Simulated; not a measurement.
CF4 on a (001) slab of MoS$_{2}$ (R3m (No. 160)), 3 planes, outer planes S (top) and S (bottom), 1 a cell of 34.4 Å², relaxed and still whole (its atoms last):

```
CELL_PARAMETERS angstrom
6.30590 0.00000 0.00000
-3.15295 5.46107 0.00000
0.00000 0.00000 23.16813
ATOMIC_POSITIONS crystal
S 0.66667 0.33333 0.34530
S 0.66667 0.83333 0.34530
S 0.16667 0.33333 0.34530
S 0.16667 0.83333 0.34530
Mo 0.33333 0.16667 0.41300
Mo 0.33340 0.66671 0.41297
Mo 0.83329 0.16660 0.41297
Mo 0.83330 0.66670 0.41298
S 0.66692 0.33345 0.48062
S 0.66666 0.83334 0.48073
S 0.16653 0.33348 0.48061
S 0.16653 0.83308 0.48062
F 0.09463 0.05265 0.61978
C 0.32524 0.16694 0.63913
F 0.44251 0.39727 0.61966
F 0.32447 0.16832 0.69683
F 0.43931 0.04947 0.62043
```

All numbers below come from DFT PBE+D3(BJ), scalar-relativistic, plane waves, PAW. Cutoff 420 eV; k points 3×3×1 on the computed 17-atom cell (Γ-centred); Gaussian smearing, width 0.05 eV; no spin polarisation. A dipole correction removes the field between periodic images along c.

It binds with 0.16 eV a molecule against the clean slab and the free molecule (no zero-point or thermal terms); its shortest contact is F–S 3.59 Å. Take first-order desorption with no barrier to adsorption, no reaction on the face and an assumed prefactor of 10^13 s⁻¹.

(1) How long does a molecule stay at 473 K?

(2) Where does its peak lie in a desorption experiment heated at 1 K/s?

(3) Is this physisorption or chemisorption?

Results:

(1) τ = ν⁻¹·exp(E/k_BT) with k_BT = 0.0408 eV: E/k_BT = 3.9, so τ ≈ 5×10^-12 s. At about one hit a site a second (10⁻⁶ mbar) the coverage is near τ × 1 s⁻¹, so a layer needs more than atmospheric pressure.

(2) The peak obeys E/(k_B·T_p²) = (ν/β)·exp(−E/k_BT_p). Solving gives T_p ≈ 61 K (E/k_BT_p = 30.6). An error of 0.1 eV in E moves it by about 38 K, and larger molecules have larger prefactors, which lowers it.

(3) The tightest contact, F–S 3.59 Å, is 2.21 times the sum of covalent radii, and deformation and lateral interaction add up to -0.01 eV; under 0.01 e cross the plane between them. This is physisorption.

Wall time of the runs, where recorded: PBE+D3(BJ) single point (3 runs, 5 to 17 atoms), 2.8 to 13 s each on 4 threads; PBE+D3(BJ) cell relaxation (3 atoms), 31 s on one thread; PBE+D3(BJ) relaxation (5 runs, 5 to 17 atoms), 11 s to 5.2 min each on 4 threads. They ran on various Arm Neoverse and Intel Xeon processors. Launch command of the longest: `dft run input.yaml --threads 4 --pin off --max-ram 10240MiB --backend cpu --events-out ev --progress --plain --runs-dir out`. The times give a sense of scale, and aren't a controlled comparison. The hosts were shared, so the times are rough. The program was a development build.
